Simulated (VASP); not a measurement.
The system is Ca3PbO.

```
Pb Ca O
1.0
     4.84700    0.00000    0.00000
     0.00000    4.84700    0.00000
     0.00000    0.00000    4.84700
Pb Ca O
1 3 1
Direct
  0.00000 0.00000 0.00000
  0.50000 0.50000 0.00000
  0.50000 0.00000 0.50000
  0.00000 0.50000 0.50000
  0.50000 0.50000 0.50000
```

Program: VASP 6.6.1. Alike in all runs: potentials or basis VASP PAW PBE potentials, release 64 (Pb_d, Ca_sv, O); cell as given; cutoff (eV) 520. Hardware: 1 thread of Intel(R) Xeon(R) 6975P-C (Granite Rapids) (shared host).

Task: Order these runs on this cell by their wall time, lowest first.
A. task single point; level PBE; spin off; k mesh 6 × 6 × 6; smearing gaussian 0.012 eV
B. task band structure; level SCAN; spin SOC, no magnetisation; k mesh 4 × 4 × 4; smearing fermi-dirac 0.05 eV
C. task band structure; level r2SCAN; spin off; k mesh 6 × 6 × 6; smearing fermi-dirac 0.05 eV

Result: A (25 s), C (300 s), B (1700 s).
